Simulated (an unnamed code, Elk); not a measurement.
# HfPt by two all-electron programs

```
CELL_PARAMETERS angstrom
3.23000 0.00000 0.00000
0.00000 3.23000 0.00000
0.00000 0.00000 3.23000
ATOMIC_POSITIONS crystal
Hf 0.00000 0.00000 0.00000
Pt 0.50000 0.50000 0.50000
```

Atom numbers follow the list: Hf1, Pt2.

The cell comes from COD entry 1522741, which wasn't checked; take it as a given geometry.

No spin–orbit coupling, which matters for the heavy atoms here.

Levels of theory: DFT, PBE, all-electron LAPW, scalar-relativistic (unnamed code); DFT, PBE, all-electron APW+lo, Dirac cores, scalar-relativistic bands (Elk 11.2.3 with local patches).

For LAPW: a Γ-centred 11×11×11 k mesh, Fermi–Dirac smearing of 0.03 eV, basis error target 1 meV/atom, no spin polarisation. Elk uses a Γ-centred 9×9×9 k mesh, Fermi–Dirac smearing of 0.0544 eV, R·Kmax = 8 on the mean sphere radius, lmax = 10.

Levels are in eV from the Fermi level of each run, named by the unnamed code's filling and matched by band index.

Question: Give the gap or its absence and band levels at some symmetry points as each program finds them.

Answer: Gap: none: bands cross the Fermi level, a metal.
| quantity | unnamed code | Elk | difference |
| --- | --- | --- | --- |
| third level below zero at M (0.500, 0.500, 0.000) | -4.857 | -4.914 | -0.057 |
| highest filled level at M (0.500, 0.500, 0.000) | -1.376 | -1.439 | -0.063 |
| lowest empty level at M (0.500, 0.500, 0.000) | 0.158 | 0.104 | -0.054 |
| third empty level at M (0.500, 0.500, 0.000) | 1.954 | 1.915 | -0.039 |
| third level below zero at X (0.000, 0.500, 0.000) | -2.965 | -3.015 | -0.050 |
| highest filled level at X (0.000, 0.500, 0.000) | -1.222 | -1.277 | -0.055 |
| lowest empty level at X (0.000, 0.500, 0.000) | 0.809 | 0.773 | -0.036 |
| third empty level at X (0.000, 0.500, 0.000) | 3.710 | 3.710 | 0.000 |
| third level below zero at Γ (0.000, 0.000, 0.000) | -3.547 | -3.611 | -0.064 |
| lowest empty level at Γ (0.000, 0.000, 0.000) | 1.191 | 1.144 | -0.047 |
| third empty level at Γ (0.000, 0.000, 0.000) | 5.086 | 5.099 | +0.013 |

Question: How closely do the listed levels (all under 8 eV) agree, and where least?

Answer: On average within 44 meV; the largest difference is 64 meV, for the third level below zero at Γ (0.000, 0.000, 0.000). Mesh, smearing or basis can differ between the runs, so the differences give a measure of numerical error and don't rank the programs.

Wall time with 2 atoms in the input: unnamed code, 25 s on one thread of Intel Xeon 6975P-C (Granite Rapids); time covers all that its run computed. The hosts were shared with other jobs. The unnamed code was a development build.
